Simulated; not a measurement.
## K4HgP2: pressure against volume

A database entry relaxed whole under r2SCAN (R-3m):

```
CELL_PARAMETERS angstrom
2.82750 1.63246 9.03755
-2.82750 1.63246 9.03755
0.00000 -3.26492 9.03755
ATOMIC_POSITIONS crystal
K 0.38992 0.38992 0.38992
K 0.61008 0.61008 0.61008
K 0.20710 0.20710 0.20710
K 0.79290 0.79290 0.79290
Hg 0.00000 0.00000 0.00000
P 0.08823 0.08823 0.08823
P 0.91177 0.91177 0.91177
```

The cell was scaled uniformly, its shape held, and the atoms relaxed at each volume with plane-wave PAW DFT (r2SCAN, 500 eV, 6×6×6 Γ-centred mesh, fermi-dirac occupations of width 0.020 eV; no spin, no spin-orbit coupling). One row is withheld.

```json
{"volume (Å³/atom)": "33.611", "energy over the lowest (meV/atom)": "8.1", "pressure (GPa)": "1.29"}
{"volume (Å³/atom)": "34.326", "energy over the lowest (meV/atom)": "3.4", "pressure (GPa)": "0.81"}
{"volume (Å³/atom)": "35.041", "energy over the lowest (meV/atom)": "0.8", "pressure (GPa)": "0.37"}
{"volume (Å³/atom)": "35.756", "energy over the lowest (meV/atom)": "0.0", "pressure (GPa)": "-0.01"}
{"volume (Å³/atom)": "36.471", "energy over the lowest (meV/atom)": "0.8", "pressure (GPa)": "-0.36"}
{"volume (Å³/atom)": "37.186", "energy over the lowest (meV/atom)": "?", "pressure (GPa)": "?"}
{"volume (Å³/atom)": "37.901", "energy over the lowest (meV/atom)": "6.8", "pressure (GPa)": "-0.95"}
```

Problem. Fit the pressures of the other rows to the third-order Birch-Murnaghan form.

Solution. With f = [(V₀/V)^(2/3) − 1]/2 and P = 3B₀f(1 + 2f)^(5/2)[1 + 3(B₀′ − 4)f/2], least squares gives V₀ = 35.73 Å³ an atom, B₀ = 18.3 GPa and B₀′ = 4.4; the rows miss the fit by less than 0.01 GPa. The slope of the energies differs from these pressures by less than 0.05 GPa.

Problem. What does the withheld row hold?

Solution. The fit gives -0.67 GPa at 37.186 Å³; the run gave -0.67 GPa and 3.2 meV an atom.

Caveats: the shape of the cell was held, so B₀ is an upper bound where the axes differ in stiffness; 0 K, fixed nuclei; the symmetry was kept, and this need not be the phase that is stable at 0 K; one mesh for all volumes; pressure is positive in compression.

Time and hardware: 8 timed runs behind this (inputs of 7 atoms) needed 60 to 93 s of wall time each (median 76 s), on 2 threads of Arm Neoverse V2. Launch command: `dft run input.yaml --threads 2 --pin off --max-ram 5632MiB --backend cpu --events-out ev --progress --plain --runs-dir out`. The hosts were shared, and the program was a development build.
